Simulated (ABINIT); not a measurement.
# Cr2C (P-3m1) in ABINIT: further runs

Runs on Cr2C. Level: PBEsol. Tasks: single point, relaxation of cell and atoms.

Program: ABINIT 10.8.3 (patched build). These are calculated values, not measurements. Logs are shortened: lines on timing, memory, paths and dates and some standing lists are left out, and cuts for length are marked. The log counts tension as positive stress, the text compression.

## (1) The structure

The structure is trigonal, space group P-3m1 (No. 164). The conventional cell has a = 2.816 Å, b = 2.816 Å, c = 4.231 Å, α = 90.00°, β = 90.00°, γ = 120.00°. Around Cr (site symmetry 3m) lie 3 C at 1.95 Å. C (site symmetry -3m) has 6 Cr at 1.95 Å as nearest neighbours.

The cell comes from a database or a generator and needn't be the stable form of this composition.

## (2) Single point, PBEsol, collinear spin, ferromagnetic start

run.abi reads:

```
# Pseudopotentials
pp_dirpath "./"
pseudos "Cr.GGA_PBE-JTH.xml, C.GGA_PBE-JTH.xml"

# Structure
acell 3*1.0 Angstrom
rprim
     2.8155361820     0.0000000000     0.0000000000
    -1.4077680910     2.4383258589     0.0000000000
     0.0000000000     0.0000000000     4.2309159700
ntypat 2
znucl 24 6
natom 3
typat 1 1 2
xred
     0.3333333333     0.6666666667     0.7532927000
     0.6666666667     0.3333333333     0.2467073000
     0.0000000000     0.0000000000     0.5000000000

# Plane-wave basis
ecut 23.0
pawecutdg 45.0
pawxcdev 0

# k points
kptopt 1
ngkpt 11 11 6
nshiftk 1
shiftk 0.0 0.0 0.0

# Exchange and correlation
ixc -116133

# Bands and occupations
nband 22
occopt 3
tsmear 0.05 eV

# Spin
nsppol 2
spinat
     0.0000000000     0.0000000000     5.0000000000
     0.0000000000     0.0000000000     5.0000000000
     0.0000000000     0.0000000000     0.0000000000

# SCF cycle
nstep 100
tolvrs 1.0e-9

# Output
iomode 3
prtwf 0
prtden 0
prteig 0
prtebands 0
enunit 2
```

Potentials or basis: JTH PAW PBE v2.0.

On the command line:

```console
$ abinit run.abi > log 2>&1
```

run.abo:

```text
.Version 10.8.3 of ABINIT
 Symmetries : space group P-3 m 1 (#164); Bravais hP (primitive hexag.)
================================================================================
 Values of the parameters that define the memory need of the present run
     intxc =       0    ionmov =       0      iscf =      17    lmnmax =      18
     lnmax =       6     mgfft =      36  mpssoang =       3    mqgrid =    3001
     natom =       3  nloc_mem =       2    nspden =       2   nspinor =       1
    nsppol =       2      nsym =      12    n1xccc =       1    ntypat =       2
    occopt =       3   xclevel =       2
       mpw =        1044          nfft =       20736          nkpt =          84
 PAW method is used; the additional fine FFT grid is defined by:
   mgfftf=        50    nfftf =     64800
================================================================================
================================================================================

--------------------------------------------------------------------------------
------------- Echo of variables that govern the present computation ------------
--------------------------------------------------------------------------------
 -outvars: echo values of preprocessed input variables --------
            acell      1.8897261259E+00  1.8897261259E+00  1.8897261259E+00 Bohr
              amu      5.19961000E+01  1.20110000E+01
             ecut      2.30000000E+01 Hartree
           enunit           2
                       outvar_i_n : Printing only first  50 k-points.
              ixc     -116133
                       outvar_i_n : Printing only first  50 k-points.
         kptrlatt       11    0    0      0   11    0      0    0    6
          kptrlen      4.79716347E+01
            natom           3
            nband          22
            ngfft          24      24      36
          ngfftdg          36      36      50
             nkpt          84
           nspden           2
           nsppol           2
            nstep         100
             nsym          12
           ntypat           2
                       prtocc : prtvol=0, do not print more k-points.
                       1.000000  1.000000  1.000000  1.000000  1.000000  1.000000
                       1.000000  1.000000  1.000000  1.000000  1.000000  1.000000
                       1.000000  1.000000  1.000000  1.000000  0.000000  0.000000
                       0.000000  0.000000  0.000000  0.000000
                       1.000000  1.000000  1.000000  1.000000  1.000000  1.000000
                       1.000000  1.000000  1.000000  1.000000  1.000000  1.000000
                       1.000000  1.000000  1.000000  1.000000  0.000000  0.000000
                       0.000000  0.000000  0.000000  0.000000
                       1.000000  1.000000  1.000000  1.000000  1.000000  1.000000
                       1.000000  1.000000  1.000000  1.000000  1.000000  1.000000
                       1.000000  1.000000  1.000000  1.000000  0.000000  0.000000
                       0.000000  0.000000  0.000000  0.000000
                       1.000000  1.000000  1.000000  1.000000  1.000000  1.000000
[... 406 lines left out ...]
   1.00000    1.00000    1.00000    1.00000    1.00000    1.00000    1.00000    1.00000
   1.00000    1.00000    0.00040    0.00040    0.00000    0.00000
 prteigrs : prtvol=0 or 1, do not print more k-points.

 Fermi (or HOMO) energy (eV) =  10.45179   Average Vxc (eV)= -13.29051
 Eigenvalues (   eV  ) for nkpt=  84  k points, SPIN UP:
 kpt#   1, nband= 22, wtk=  0.00138, kpt=  0.0000  0.0000  0.0000 (reduced coord)
 -61.43965  -61.32688  -33.11874  -32.72616  -32.72616  -32.63505  -32.63505  -32.53127
  -3.38182    3.71297    6.50783    6.50783    8.09149    9.56659    9.56659    9.62679
   9.66954    9.66954   10.84285   10.84285   12.94352   16.60070
 prteigrs : prtvol=0 or 1, do not print more k-points.

 Eigenvalues (   eV  ) for nkpt=  84  k points, SPIN DOWN:
 kpt#   1, nband= 22, wtk=  0.00138, kpt=  0.0000  0.0000  0.0000 (reduced coord)
 -61.43965  -61.32688  -33.11874  -32.72616  -32.72616  -32.63505  -32.63505  -32.53127
  -3.38182    3.71297    6.50783    6.50783    8.09149    9.56659    9.56659    9.62679
   9.66954    9.66954   10.84285   10.84285   12.94353   16.60070
 prteigrs : prtvol=0 or 1, do not print more k-points.

--- !EnergyTerms
iteration_state     : {dtset: 1, }
comment             : Components of total free energy in Hartree
kinetic             :  3.34611223518086E+01
hartree             :  3.56553411072206E+01
xc                  : -1.14179726432897E+01
Ewald energy        : -1.34957852610145E+02
psp_core            :  9.53423614191627E+00
local_psp           : -1.02935705863097E+02
PAW spherical_terms : -9.78670115857974E+00
internal            : -1.80447532674166E+02
'-kT*entropy'       : -6.13825827297972E-04
total_energy        : -1.80448146499993E+02
total_energy_eV     : -4.91024421178268E+03
...

--- !EnergyTermsDC
iteration_state     : {dtset: 1, }
comment             : '"Double-counting" decomposition of free energy'
band_energy         : -1.99042006158469E+01
Ewald energy        : -1.34957852610145E+02
psp_core            :  9.53423614191627E+00
xc_dc               : -3.26970739997327E+01
PAW spherical_terms : -2.42262616993676E+00
internal            : -1.80447517253745E+02
'-kT*entropy'       : -6.13825827297972E-04
total_energy_dc     : -1.80448131079572E+02
total_energy_dc_eV  : -4.91024379217164E+03
...

--- !EnergyTermsWithPAWCore
iteration_state     : {dtset: 1, }
comment             : 'Components of total free energy, including PAW core contributions'
Total energy        : -2.13761309290411E+03
Total energy DC     : -2.13761307748369E+03
Total energy (eV)   : -5.81674155154799E+04
Total energy DC (eV): -5.81674150958689E+04
...

 Cartesian components of stress tensor (hartree/bohr^3)
  sigma(1 1)=  1.93585161E-04  sigma(3 2)=  0.00000000E+00
  sigma(2 2)=  1.93585160E-04  sigma(3 1)=  0.00000000E+00
  sigma(3 3)=  1.66118838E-04  sigma(2 1)=  0.00000000E+00

-Cartesian components of stress tensor (GPa)         [Pressure= -5.4261E+00 GPa]
- sigma(1 1)=  5.69547206E+00  sigma(3 2)=  0.00000000E+00
- sigma(2 2)=  5.69547204E+00  sigma(3 1)=  0.00000000E+00
- sigma(3 3)=  4.88738496E+00  sigma(2 1)=  0.00000000E+00

== END DATASET(S) ==============================================================
================================================================================

 -outvars: echo values of variables after computation  --------
            acell      1.8897261259E+00  1.8897261259E+00  1.8897261259E+00 Bohr
           etotal     -1.8044813108E+02
            fcart     -5.0607997769E-29 -9.7395137116E-30 -3.0213569463E-03
                       5.0607997769E-29 -6.8176595982E-29  3.0213569463E-03
                      -0.0000000000E+00  7.7916109693E-29 -0.0000000000E+00
            rprim      2.8155361820E+00  0.0000000000E+00  0.0000000000E+00
                      -1.4077680910E+00  2.4383258589E+00  0.0000000000E+00
                       0.0000000000E+00  0.0000000000E+00  4.2309159700E+00
           strten      1.9358516060E-04  1.9358516005E-04  1.6611883835E-04
                       0.0000000000E+00  0.0000000000E+00  0.0000000000E+00
           xangst      2.6236078168E-17  1.6255505726E+00  3.1871181145E+00
                       1.4077680910E+00  8.1277528630E-01  1.0437978555E+00
                       0.0000000000E+00  0.0000000000E+00  2.1154579850E+00
             xred      3.3333333333E-01  6.6666666667E-01  7.5329270000E-01
                       6.6666666667E-01  3.3333333333E-01  2.4670730000E-01
                       0.0000000000E+00  0.0000000000E+00  5.0000000000E-01
 Calculation completed.
```

Run time: 4.6 min. Hardware: 1 thread of Arm Neoverse V1, shared host; peak memory 0.21 GiB.

What came out:

| Item | Value |
| --- | --- |
| Free energy | -4910.2438 eV |
| Pressure | -5.4 GPa |
| Largest force | 0.155 eV/Å |
| Band gap on the k mesh | none (metal or under the smearing width) |
| Net moment | 0.00 μB per cell |
| Valence electrons inside the program's atomic spheres | Cr 12.28; C 2.55 |

Forces on the atoms (eV/Å):
```
Cr   0.000  0.000 -0.155
Cr   0.000  0.000  0.155
C    0.000  0.000  0.000
```

Stress tensor (GPa, compression positive):
```
-5.70  0.00  0.00
 0.00 -5.70  0.00
 0.00  0.00 -4.89
```

Caveat: the starting moments collapsed, and a magnetic state may lie lower; the PAW data sets were made with another functional, which shifts forces and pressure a little.

## (3) Relaxation of cell and atoms, PBEsol, collinear spin, ferromagnetic start

Edit run.abi of step 2 so:

```diff
@@ -18,2 +18,5 @@
      0.0000000000     0.0000000000     0.5000000000
+chkprim 0
+chksymtnons 0
+tolsym 1.0e-6
 
@@ -23,2 +26,3 @@
 pawxcdev 0
+pawovlp -1
 
@@ -26,3 +30,3 @@
 kptopt 1
-ngkpt 11 11 6
+ngkpt 6 6 3
 nshiftk 1
@@ -41,4 +45,4 @@
 spinat
-     0.0000000000     0.0000000000     5.0000000000
-     0.0000000000     0.0000000000     5.0000000000
+     0.0000000000     0.0000000000     3.0000000000
+     0.0000000000     0.0000000000     3.0000000000
      0.0000000000     0.0000000000     0.0000000000
@@ -56 +60,9 @@
 enunit 2
+
+# Relaxation
+ionmov 2
+ntime 60
+tolmxf 5.0e-5
+optcell 2
+dilatmx 1.08
+ecutsm 0.5
```

Potentials or basis: JTH PAW PBE v2.0.

On the command line:

```console
$ mpirun --bind-to none -np 4 abinit run.abi > log 2>&1
```

run.abo:

```text
.Version 10.8.3 of ABINIT
 Symmetries : space group P-3 m 1 (#164); Bravais hP (primitive hexag.)
================================================================================
 Values of the parameters that define the memory need of the present run
     intxc =       0    ionmov =       2      iscf =      17    lmnmax =      18
     lnmax =       6     mgfft =      40  mpssoang =       3    mqgrid =    3001
     natom =       3  nloc_mem =       2    nspden =       2   nspinor =       1
    nsppol =       2      nsym =      12    n1xccc =       1    ntypat =       2
    occopt =       3   xclevel =       2
       mpw =        1315          nfft =       29160          nkpt =          17
Pmy_natom=         1
 PAW method is used; the additional fine FFT grid is defined by:
   mgfftf=        54    nfftf =     69984
================================================================================
================================================================================

--------------------------------------------------------------------------------
------------- Echo of variables that govern the present computation ------------
--------------------------------------------------------------------------------
 -outvars: echo values of preprocessed input variables --------
            acell      1.8897261259E+00  1.8897261259E+00  1.8897261259E+00 Bohr
              amu      5.19961000E+01  1.20110000E+01
          chkprim           0
      chksymtnons           0
          dilatmx      1.08000000E+00
             ecut      2.30000000E+01 Hartree
           ecutsm      5.00000000E-01 Hartree
           enunit           2
           ionmov           2
              ixc     -116133
         kptrlatt        6    0    0      0    6    0      0    0    3
          kptrlen      2.39858173E+01
            natom           3
            nband          22
            ngfft          27      27      40
          ngfftdg          36      36      54
             nkpt          17
           nspden           2
           nsppol           2
            nstep         100
             nsym          12
            ntime          60
           ntypat           2
           occopt           3
          optcell           2
        pawecutdg      4.50000000E+01 Hartree
          pawovlp     -1.0000000000E+00
         pawxcdev           0
[... 1278 lines left out ...]
   9.91217    9.91217   11.07862   11.07862   13.19508   16.92061
 prteigrs : prtvol=0 or 1, do not print more k-points.

--- !EnergyTerms
iteration_state     : {dtset: 1, itime: 9, icycle: 1, }
comment             : Components of total free energy in Hartree
kinetic             :  3.35567984835037E+01
hartree             :  3.53220809192435E+01
xc                  : -1.14465547165461E+01
Ewald energy        : -1.35735869750457E+02
psp_core            :  9.69072445019604E+00
local_psp           : -1.02033117809552E+02
PAW spherical_terms : -9.79995392962020E+00
internal            : -1.80445892353232E+02
'-kT*entropy'       : -1.17940155999607E-03
total_energy        : -1.80447071754792E+02
total_energy_eV     : -4.91021496647589E+03
...

--- !EnergyTermsDC
iteration_state     : {dtset: 1, itime: 9, icycle: 1, }
comment             : '"Double-counting" decomposition of free energy'
band_energy         : -1.96687342488634E+01
Ewald energy        : -1.35735869750457E+02
psp_core            :  9.69072445019604E+00
xc_dc               : -3.23545374865108E+01
PAW spherical_terms : -2.37747450576909E+00
internal            : -1.80445891541404E+02
'-kT*entropy'       : -1.17940155999607E-03
total_energy_dc     : -1.80447070942964E+02
total_energy_dc_eV  : -4.91021494438493E+03
...

--- !EnergyTermsWithPAWCore
iteration_state     : {dtset: 1, itime: 9, icycle: 1, }
comment             : 'Components of total free energy, including PAW core contributions'
Total energy        : -2.13761201815891E+03
Total energy DC     : -2.13761201734708E+03
Total energy (eV)   : -5.81673862701731E+04
Total energy DC (eV): -5.81673862480822E+04
...

 rms coord change=  3.0089E-04   atom, delta coord (reduced):
     1        0.000000000000      0.000000000000      0.000638283804
     2        0.000000000000      0.000000000000     -0.000638283804
     3        0.000000000000      0.000000000000      0.000000000000

 Cartesian components of stress tensor (hartree/bohr^3)
  sigma(1 1)=  1.11175026E-07  sigma(3 2)=  0.00000000E+00
  sigma(2 2)=  1.11174459E-07  sigma(3 1)=  0.00000000E+00
  sigma(3 3)=  7.05561991E-08  sigma(2 1)=  0.00000000E+00

-Cartesian components of stress tensor (GPa)         [Pressure= -2.8725E-03 GPa]
- sigma(1 1)=  3.27088219E-03  sigma(3 2)=  0.00000000E+00
- sigma(2 2)=  3.27086551E-03  sigma(3 1)=  0.00000000E+00
- sigma(3 3)=  2.07583504E-03  sigma(2 1)=  0.00000000E+00

== END DATASET(S) ==============================================================
================================================================================

 -outvars: echo values of variables after computation  --------
            acell      5.2838980923E+00  5.2838980923E+00  7.9757956963E+00 Bohr
           etotal     -1.8044707094E+02
            fcart      6.7945928709E-29  1.9614300115E-28 -3.4181164433E-06
                      -8.4932410887E-29 -1.2749295075E-28  3.4181164433E-06
                       1.6986482177E-29 -6.8650050403E-29 -0.0000000000E+00
            rprim      1.0000000000E+00  0.0000000000E+00  0.0000000000E+00
                      -5.0000000000E-01  8.6602540379E-01  0.0000000000E+00
                       0.0000000000E+00  0.0000000000E+00  1.0000000000E+00
           strten      1.1117502583E-07  1.1117445894E-07  7.0556199057E-08
                       0.0000000000E+00  0.0000000000E+00  0.0000000000E+00
           xangst     -3.6507443718E-16  1.6143397417E+00  3.1820481357E+00
                       1.3980592266E+00  8.0716987085E-01  1.0385611827E+00
                       2.5995207397E-29  8.5700674871E-29  2.1103046592E+00
             xred      3.3333333333E-01  6.6666666667E-01  7.5393098380E-01
                       6.6666666667E-01  3.3333333333E-01  2.4606901620E-01
                       2.6992602912E-29  3.5391424600E-29  5.0000000000E-01
 Calculation completed.
```

It took 4 min on 4 MPI ranks of Arm Neoverse V2, shared host; peak memory 0.52 GiB.

What came out:

```
Free energy                                           : -4910.2149 eV
Relaxed volume                                        : 9.53 Å³/atom
Relaxed cell                                          : a = 2.796 Å, b = 2.796 Å, c = 4.221 Å, α = 90.00°, β = 90.00°, γ = 120.00°
Space group after relaxing (to 0.05 Å)                : P-3m1 (No. 164)
Energy gained by relaxing                             : 2.2 meV/atom
Ionic steps                                           : 9
Pressure after relaxing                               : 0.0 GPa
Band gap on the k mesh                                : none (metal or under the smearing width)
Net moment                                            : 0.04 μB per cell
Valence electrons inside the program's atomic spheres : Cr 12.29; C 2.56
```

The path:
```
step  energy change (eV)  largest force (eV/Å)  pressure (GPa)  volume (Å³)
   1              0.0000                0.1022           -4.46        29.05
   2             -0.0061                0.0666           -0.33        28.65
   3             -0.0063                0.0627           -0.01        28.61
   4             -0.0066                0.0279            0.16        28.57
   5             -0.0066                0.0104            0.05        28.58
   6             -0.0066                0.0039           -0.01        28.58
   7             -0.0066                0.0003           -0.03        28.58
   8             -0.0066                0.0005           -0.02        28.58
   9             -0.0066                0.0002            0.00        28.58
```

Final structure:
```yaml
crystal:
  lattice:
    - [2.79612, 0.00000, 0.00000]
    - [-1.39806, 2.42151, 0.00000]
    - [0.00000, 0.00000, 4.22061]
  atoms:
    - { symbol: Cr, position: [0.33333, 0.66667, 0.75393] }
    - { symbol: Cr, position: [0.66667, 0.33333, 0.24607] }
    - { symbol: C, position: [0.00000, 0.00000, 0.50000] }
```

Levels at points of the mesh, in eV from the Fermi level:
Spin up:
```csv
k point,band 14,band 15,band 16,band 17,band 18,band 19
"(0.00, 0.00, 0.00)",-0.94,-0.94,-0.88,-0.80,-0.80,0.37
"(0.50, 0.00, 0.00)",-2.47,-1.03,0.71,1.08,1.43,1.95
```
Spin down:
```csv
k point,band 14,band 15,band 16,band 17,band 18,band 19
"(0.00, 0.00, 0.00)",-0.92,-0.92,-0.87,-0.78,-0.78,0.39
"(0.50, 0.00, 0.00)",-2.46,-1.02,0.73,1.10,1.45,1.97
```

Caveat: the k mesh is coarse (spacing up to 0.50 Å⁻¹), so the values aren't converged; the starting moments collapsed, and a magnetic state may lie lower; the PAW data sets were made with another functional, which shifts forces and pressure a little.

## (4) For comparison

An earlier run on the cell as given: functional PBEsol; potentials or basis JTH PAW PBE v2.0; cutoff 626 eV; k mesh 11 × 11 × 6; occupations fermi-dirac, width 0.05 eV; collinear spin, ferromagnetic start; starting moments [3.0, 3.0, 0.0] μB.

* Pressure: -5.4 GPa
* Largest force: 0.155 eV/Å
* Band gap on the k mesh: none (metal or under the smearing width)
* Net moment: 0.00 μB per cell
* Valence electrons inside the program's atomic spheres: Cr 12.28; C 2.55
